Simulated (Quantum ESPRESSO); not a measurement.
# HgTe in Quantum ESPRESSO: convergence with number of bands

Input of the first run (number of bands 11); the others differ in this setting and in those tied to it:

Contents of pw.in:

```
&CONTROL
  calculation = 'scf'
  prefix = 'pwscf'
  outdir = './tmp'
  pseudo_dir = './pseudo'
  tprnfor = .true.
  tstress = .true.
  disk_io = 'nowf'
/
&SYSTEM
  ibrav = 0
  nat = 2
  ntyp = 2
  ecutwfc = 36
  ecutrho = 216
  nbnd = 11
  occupations = 'smearing'
  smearing = 'mv'
  degauss = 0.00999582
/
&ELECTRONS
  conv_thr = 4d-10
  electron_maxstep = 120
  mixing_beta = 0.5
/
ATOMIC_SPECIES
Hg   200.5920 Hg.GGA_PBE-JTH.UPF
Te   127.6000 Te.GGA_PBE-JTH.UPF
CELL_PARAMETERS angstrom
   0.0000000000    3.1800000000    3.1800000000
   3.1800000000    0.0000000000    3.1800000000
   3.1800000000    3.1800000000    0.0000000000
ATOMIC_POSITIONS crystal
Hg    -0.0164790000    0.0158170000    0.0132170000
Te     0.5032390000    0.5090310000    0.4889780000
K_POINTS automatic
7 7 7 0 0 0
```

Potentials or basis: JTH 2.0 PBE.

Run with:

```sh
$ OMP_NUM_THREADS=1 pw.x -in pw.in > pw.out
```

The cell isn't the ideal one: atoms moved at random, drawn with an rms of 0.05 Å.

Hardware: 1 thread of Arm Neoverse V2, with other jobs on the host.

```csv
number of bands,"energy less the tightest run, at zero smearing (meV/atom)",SCF cycles,CPU time (s),peak memory (GiB)
11,0.00,11,77,0.17
12,0.00,11,80,0.17
13,0.00,11,84,0.18
15,0.00,10,87,0.18
19,0.00,9,95,0.2
27,0.00,9,130,0.23
```

Against the tightest run, the energy stays within 1 meV/atom from 11 on. The tightest run that finished is the yardstick and may itself not be fully converged.

 Spin-orbit coupling is left out, which matters for the levels of Hg, Te.

Quantum ESPRESSO was version 7.5.
